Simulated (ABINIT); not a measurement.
# SiC (Moissanite 3C) (F-43m) in ABINIT: settings compared, part 2 of 2

ABINIT 10.8.3 (patched build). Earlier steps stand in the parts before.

### Step 4. Single point, PBEsol

run.abi reads:

```
pp_dirpath "./"
pseudos "Si.upf, C.upf"

acell 3.0815713524 3.0815713524 3.0815713524 Angstrom
rprim
     0.0000000000     0.7071067812     0.7071067812
     0.7071067812     0.0000000000     0.7071067812
     0.7071067812     0.7071067812     0.0000000000
ntypat 2
znucl 14 6
natom 2
typat 1 2
xred
     0.0000000000     0.0000000000     0.0000000000
     0.7500000000     0.7500000000     0.7500000000

ecut 41.0

kptopt 1
ngkpt 8 8 8
nshiftk 1
shiftk 0.0 0.0 0.0

ixc -116133

nband 8
occopt 3
tsmear 0.00183747

nstep 100
tolvrs 1.0e-10

iomode 3
prtwf 0
prteig 0
prtebands 0
enunit 2
prtden 1
prtvha 1
prtvclmb 1
prtpot 1
prtelf 1
```

Potentials or basis: PseudoDojo NC SR PBEsol v0.4.1 standard.

Command:

```sh
$ abinit run.abi > log 2>&1
```

The run converged. Its results:

```
Free energy                                           : -279.0815 eV
Pressure                                              : -0.1 GPa
Band gap on the k mesh                                : 1.24 eV, indirect (least direct gap 4.46 eV)
Valence electrons inside the program's atomic spheres : Si 1.92; C 4.20
```

Levels at points of the mesh, in eV from the valence-band top:
| k point | band 1 | band 2 | band 3 | band 4 | band 5 | band 6 | band 7 | band 8 |
| --- | --- | --- | --- | --- | --- | --- | --- | --- |
| (0.00, 0.00, 0.00) | -15.43 | 0.00 | 0.00 | 0.00 | 6.17 | 7.24 | 7.24 | 7.24 |
| (0.50, 0.00, 0.00) | -11.83 | -8.61 | -1.06 | -1.06 | 5.36 | 7.14 | 7.14 | 9.92 |
| (0.50, 0.50, 0.00) | -10.37 | -7.85 | -3.22 | -3.22 | 1.24 | 4.20 | 13.92 | 13.92 |

### Step 5. Single point, PBE

run.abi reads:

```
# Pseudopotentials
pp_dirpath "./"
pseudos "Si.upf, C.upf"

# Structure
acell 3*1.0 Angstrom
rprim
     0.0000000000     2.1790000000     2.1790000000
     2.1790000000     0.0000000000     2.1790000000
     2.1790000000     2.1790000000     0.0000000000
ntypat 2
znucl 14 6
natom 2
typat 1 2
xred
     0.0000000000     0.0000000000     0.0000000000
     0.7500000000     0.7500000000     0.7500000000

# Plane-wave basis
ecut 37.0

# k points
kptopt 1
ngkpt 8 8 8
nshiftk 1
shiftk 0.0 0.0 0.0

# Exchange and correlation
ixc 11

# Bands and occupations
nband 8
occopt 3
tsmear 0.05 eV

# SCF cycle
nstep 100
tolvrs 1.0e-10

# Output
iomode 3
prtwf 0
prteig 0
prtebands 0
enunit 1
prtden 1
prtvha 1
prtvclmb 1
prtpot 1
prtelf 1
```

Potentials or basis: PseudoDojo NC SR PBE v0.4.1 standard.

Command:

```sh
$ abinit run.abi > log 2>&1
```

run.abo:

```text
.Version 10.8.3 of ABINIT
 Symmetries : space group F-4 3 m (#216); Bravais cF (face-center cubic)
================================================================================
 Values of the parameters that define the memory need of the present run
     intxc =       0    ionmov =       0      iscf =       7    lmnmax =       6
     lnmax =       6     mgfft =      32  mpssoang =       3    mqgrid =    3001
     natom =       2  nloc_mem =       1    nspden =       1   nspinor =       1
    nsppol =       1      nsym =      24    n1xccc =    2501    ntypat =       2
    occopt =       3   xclevel =       2
       mpw =        1514          nfft =       32768          nkpt =          29
================================================================================
================================================================================

--------------------------------------------------------------------------------
------------- Echo of variables that govern the present computation ------------
--------------------------------------------------------------------------------
 -outvars: echo values of preprocessed input variables --------
            acell      1.8897261259E+00  1.8897261259E+00  1.8897261259E+00 Bohr
              amu      2.80855000E+01  1.20110000E+01
             ecut      3.70000000E+01 Hartree
           enunit           1
              ixc          11
         kptrlatt        8    0    0      0    8    0      0    0    8
          kptrlen      4.65866071E+01
            natom           2
            nband           8
            ngfft          32      32      32
             nkpt          29
            nstep         100
             nsym          24
           ntypat           2
           occopt           3
        prtebands           0
           prteig           0
           prtelf           1
           prtpot           1
         prtvclmb           1
           prtvha           1
            prtwf           0
            rprim      0.0000000000E+00  2.1790000000E+00  2.1790000000E+00
                       2.1790000000E+00  0.0000000000E+00  2.1790000000E+00
                       2.1790000000E+00  2.1790000000E+00  0.0000000000E+00
          spgroup         216
           tolvrs      1.00000000E-10
           tsmear      1.83746611E-03 Hartree
            typat      1  2
           xangst      0.0000000000E+00  0.0000000000E+00  0.0000000000E+00
                       3.2685000000E+00  3.2685000000E+00  3.2685000000E+00
            xcart      0.0000000000E+00  0.0000000000E+00  0.0000000000E+00
                       6.1765698425E+00  6.1765698425E+00  6.1765698425E+00
             xred      0.0000000000E+00  0.0000000000E+00  0.0000000000E+00
                       7.5000000000E-01  7.5000000000E-01  7.5000000000E-01
            znucl       14.00000    6.00000

================================================================================

 chkinp: Checking input parameters for consistency.

================================================================================
== DATASET  1 ==================================================================

--- !DatasetInfo
iteration_state: {dtset: 1, }
dimensions: {natom: 2, nkpt: 29, mband: 8, nsppol: 1, nspinor: 1, nspden: 1, mpw: 1514, }
cutoff_energies: {ecut:  37.0, pawecutdg:  -1.0, }
electrons: {nelect:   8.00000000E+00, charge:   0.00000000E+00, occopt:   3.00000000E+00, tsmear:   1.83746611E-03, }
meta: {optdriver: 0, ionmov: 0, optcell: 0, iscf: 7, paral_kgb: 0, }
...

 Exchange-correlation functional for the present dataset will be:
  GGA: Perdew-Burke-Ernzerhof functional - ixc=11
  J.P.Perdew, K.Burke, M.Ernzerhof, PRL 77, 3865 (1996)

 Real(R)+Recip(G) space primitive vectors, cartesian coordinates (Bohr,Bohr^-1):
 R(1)=  0.0000000  4.1177132  4.1177132  G(1)= -0.1214266  0.1214266  0.1214266
[... 57 lines left out ...]
  sigma(2 2)= -1.01659567E-04  sigma(3 1)=  0.00000000E+00
  sigma(3 3)= -1.01659567E-04  sigma(2 1)=  0.00000000E+00

--- !ResultsGS
iteration_state: {dtset: 1, }
comment   : Summary of ground state results
lattice_vectors:
- [  0.0000000,   4.1177132,   4.1177132, ]
- [  4.1177132,   0.0000000,   4.1177132, ]
- [  4.1177132,   4.1177132,   0.0000000, ]
lattice_lengths: [   5.82333,    5.82333,    5.82333, ]
lattice_angles: [ 60.000,  60.000,  60.000, ] # degrees, (23, 13, 12)
lattice_volume:   1.3963629E+02
convergence: {deltae: -5.862E-14, res2:  1.067E-12, residm:  3.985E-05, diffor: null, }
etotal    :  -1.02697880E+01
entropy   :   0.00000000E+00
fermie    :   2.76414304E-01
cartesian_stress_tensor: # hartree/bohr^3
- [ -1.01659567E-04,   0.00000000E+00,   0.00000000E+00, ]
- [  0.00000000E+00,  -1.01659567E-04,   0.00000000E+00, ]
- [  0.00000000E+00,   0.00000000E+00,  -1.01659567E-04, ]
pressure_GPa:   2.9909E+00
xred      :
- [  0.0000E+00,   0.0000E+00,   0.0000E+00, Si]
- [  7.5000E-01,   7.5000E-01,   7.5000E-01,  C]
cartesian_forces: # hartree/bohr
- [ -5.10873139E-31,  -5.10873139E-31,   1.53261942E-30, ]
- [  5.10873139E-31,   5.10873139E-31,  -1.53261942E-30, ]
force_length_stats: {min:   1.69437452E-30, max:   1.69437452E-30, mean:   1.69437452E-30, }
...

 Integrated electronic density in atomic spheres:
 ------------------------------------------------
 Atom  Sphere_radius  Integrated_density
    1        2.00000          1.92719289
    2        2.00000          4.23371389
================================================================================

 ----iterations are completed or convergence reached----

 Mean square residual over all n,k,spin=   27.829E-08; max=  39.851E-06
 reduced coordinates (array xred) for    2 atoms
       0.000000000000      0.000000000000      0.000000000000
       0.750000000000      0.750000000000      0.750000000000
 rms dE/dt=  5.9500E-30; max dE/dt=  8.4145E-30; dE/dt below (all hartree)
    1      -0.000000000000     -0.000000000000      0.000000000000
    2       0.000000000000      0.000000000000      0.000000000000

 cartesian coordinates (angstrom) at end:
    1      0.00000000000000     0.00000000000000     0.00000000000000
    2      3.26850000000000     3.26850000000000     3.26850000000000

 cartesian forces (hartree/bohr) at end:
    1     -0.00000000000000    -0.00000000000000     0.00000000000000
    2      0.00000000000000     0.00000000000000    -0.00000000000000
 frms,max,avg= 9.7824758E-31 1.5326194E-30   0.000E+00  0.000E+00  0.000E+00 h/b

 cartesian forces (eV/Angstrom) at end:
    1     -0.00000000000000    -0.00000000000000     0.00000000000000
    2      0.00000000000000     0.00000000000000    -0.00000000000000
 frms,max,avg= 5.0303513E-29 7.8810459E-29   0.000E+00  0.000E+00  0.000E+00 e/A
 length scales=  1.889726125908  1.889726125908  1.889726125908 bohr
              =  1.000000000000  1.000000000000  1.000000000000 angstroms
 Fermi (or HOMO) energy (eV) =   7.52162   Average Vxc (eV)= -11.29143
 Eigenvalues (   eV  ) for nkpt=  29  k points:
 kpt#   1, nband=  8, wtk=  0.00195, kpt=  0.0000  0.0000  0.0000 (reduced coord)
  -8.57457    6.83505    6.83505    6.83505   13.05840   14.14631   14.14631   14.14631
 prteigrs : prtvol=0 or 1, do not print more k-points.

--- !EnergyTerms
iteration_state     : {dtset: 1, }
comment             : Components of total free energy in Hartree
kinetic             :  5.89032784494750E+00
hartree             :  1.16700128398147E+00
xc                  : -3.77898542843302E+00
Ewald energy        : -1.04656108775139E+01
psp_core            :  7.82414532507906E-01
local_psp           : -4.12559213628024E+00
non_local_psp       :  2.60656823411721E-01
internal            : -1.02697879573785E+01
'-kT*entropy'       : -8.88283825500628E-10
total_energy        : -1.02697879582668E+01
total_energy_eV     : -2.79455166796723E+02
band_energy         :  2.75565554614256E-01
...

 Cartesian components of stress tensor (hartree/bohr^3)
  sigma(1 1)= -1.01659567E-04  sigma(3 2)=  0.00000000E+00
  sigma(2 2)= -1.01659567E-04  sigma(3 1)=  0.00000000E+00
  sigma(3 3)= -1.01659567E-04  sigma(2 1)=  0.00000000E+00

-Cartesian components of stress tensor (GPa)         [Pressure=  2.9909E+00 GPa]
- sigma(1 1)= -2.99092771E+00  sigma(3 2)=  0.00000000E+00
- sigma(2 2)= -2.99092771E+00  sigma(3 1)=  0.00000000E+00
- sigma(3 3)= -2.99092771E+00  sigma(2 1)=  0.00000000E+00

== END DATASET(S) ==============================================================
================================================================================

 -outvars: echo values of variables after computation  --------
            acell      1.8897261259E+00  1.8897261259E+00  1.8897261259E+00 Bohr
           etotal     -1.0269787958E+01
            fcart     -5.1087313854E-31 -5.1087313854E-31  1.5326194156E-30
                       5.1087313854E-31  5.1087313854E-31 -1.5326194156E-30
            rprim      0.0000000000E+00  2.1790000000E+00  2.1790000000E+00
                       2.1790000000E+00  0.0000000000E+00  2.1790000000E+00
                       2.1790000000E+00  2.1790000000E+00  0.0000000000E+00
           strten     -1.0165956674E-04 -1.0165956674E-04 -1.0165956674E-04
                       0.0000000000E+00  0.0000000000E+00  0.0000000000E+00
           xangst      0.0000000000E+00  0.0000000000E+00  0.0000000000E+00
                       3.2685000000E+00  3.2685000000E+00  3.2685000000E+00
             xred      0.0000000000E+00  0.0000000000E+00  0.0000000000E+00
                       7.5000000000E-01  7.5000000000E-01  7.5000000000E-01
 Calculation completed.
```

What came out:

| Item | Value |
| --- | --- |
| Free energy | -279.4552 eV |
| Pressure | 3.0 GPa |
| Band gap on the k mesh | 1.36 eV, indirect (least direct gap 4.55 eV) |
| Valence electrons inside the program's atomic spheres | Si 1.93; C 4.23 |

Levels at points of the mesh, in eV from the valence-band top:
| k point | band 2 | band 3 | band 4 | band 5 | band 6 | band 7 |
| --- | --- | --- | --- | --- | --- | --- |
| (0.00, 0.00, 0.00) | 0.00 | 0.00 | 0.00 | 6.22 | 7.31 | 7.31 |
| (0.50, 0.00, 0.00) | -8.54 | -1.05 | -1.05 | 5.43 | 7.23 | 7.23 |
| (0.50, 0.50, 0.00) | -7.80 | -3.19 | -3.19 | 1.36 | 4.33 | 14.00 |

### Step 6. Single point, PBE

run.abi reads:

```
pp_dirpath "./"
pseudos "Si.upf, C.upf"

acell 3*1.0 Angstrom
rprim
     0.0000000000     2.1790000000     2.1790000000
     2.1790000000     0.0000000000     2.1790000000
     2.1790000000     2.1790000000     0.0000000000
ntypat 2
znucl 14 6
natom 2
typat 1 2
xcart
     0.0000000000     0.0000000000     0.0000000000
     3.2685000000     3.2685000000     3.2685000000 Angstrom

ecut 41.0

kptopt 1
ngkpt 8 8 8
nshiftk 1
shiftk 0.0 0.0 0.0

ixc 11

nband 8
occopt 3
tsmear 0.05 eV

nstep 100
tolvrs 1.0e-10

iomode 3
prtwf 0
prtden 0
prteig 0
prtebands 0
enunit 1
```

Potentials or basis: PseudoDojo NC SR PBE v0.4.1 standard.

Command:

```sh
$ abinit run.abi > log 2>&1
```

It converged, with:

| Item | Value |
| --- | --- |
| Free energy | -279.4587 eV |
| Pressure | 3.2 GPa |
| Band gap on the k mesh | 1.36 eV, indirect (least direct gap 4.55 eV) |
| Valence electrons inside the program's atomic spheres | Si 1.91; C 4.22 |

Levels at points of the mesh, in eV from the valence-band top:
| k point | band 1 | band 2 | band 3 | band 4 | band 5 | band 6 | band 7 | band 8 |
| --- | --- | --- | --- | --- | --- | --- | --- | --- |
| (0.00, 0.00, 0.00) | -15.41 | 0.00 | 0.00 | 0.00 | 6.22 | 7.31 | 7.31 | 7.31 |
| (0.50, 0.00, 0.00) | -11.84 | -8.54 | -1.05 | -1.05 | 5.43 | 7.24 | 7.24 | 10.05 |
| (0.50, 0.50, 0.00) | -10.39 | -7.80 | -3.19 | -3.19 | 1.36 | 4.33 | 14.00 | 14.00 |

### Step 7. Overview

| level | potentials or basis | cell | cutoff (eV) | gap on the mesh (eV) | pressure (GPa) |
| --- | --- | --- | --- | --- | --- |
| PBE | unnamed-code NC PBE | cell relaxed | 1116 | 1.36 | 0.0 |
| PBE | PseudoDojo NC SR PBE v0.4.1 standard | as given | 1007 | 1.36 | 3.0 |
| PBEsol | PseudoDojo NC SR PBEsol v0.4.1 standard | as given | 1116 | 1.24 | -0.1 |
| PBE | PseudoDojo NC SR PBE v0.4.1 standard | as given | 1116 | 1.36 | 3.2 |

Alike in all rows: task single point; no spin polarisation; k mesh 8 × 8 × 8; smearing fermi-dirac 0.05 eV.

Absolute energies hang on the potentials; compare differences alone.

### Step 8. Comparison with measurements

Step 3. Measured gap of SiC: 2.4 eV (indirect; quoted in “Insight into the structural, elastic and electronic properties of a new orthorhombic 6O-SiC polytype”, 2020, pmc:7200658). This calculation gives 1.36 eV (-1.04 eV). The value is that of PBE on a finite k mesh, which can miss the band edges, without temperature or zero-point motion. Semilocal functionals fall short of measured gaps as a rule.

Step 4. Measured gap of SiC: 2.4 eV (indirect; quoted in “Insight into the structural, elastic and electronic properties of a new orthorhombic 6O-SiC polytype”, 2020, pmc:7200658). This calculation gives 1.24 eV (-1.16 eV). The value is that of PBEsol on a finite k mesh, which can miss the band edges, without temperature or zero-point motion. Semilocal functionals fall short of measured gaps as a rule.

Step 5. A measured gap of SiC is 2.4 eV (indirect; quoted in “Insight into the structural, elastic and electronic properties of a new orthorhombic 6O-SiC polytype”, 2020, pmc:7200658); the calculated 1.36 eV misses it by -1.04 eV. The value is that of PBE on a finite k mesh, which can miss the band edges, without temperature or zero-point motion. Semilocal functionals fall short of measured gaps as a rule.

Step 6. Measured gap of SiC: 2.4 eV (indirect; quoted in “Insight into the structural, elastic and electronic properties of a new orthorhombic 6O-SiC polytype”, 2020, pmc:7200658). This calculation gives 1.36 eV (-1.04 eV). The value is that of PBE on a finite k mesh, which can miss the band edges, without temperature or zero-point motion. Semilocal functionals fall short of measured gaps as a rule.
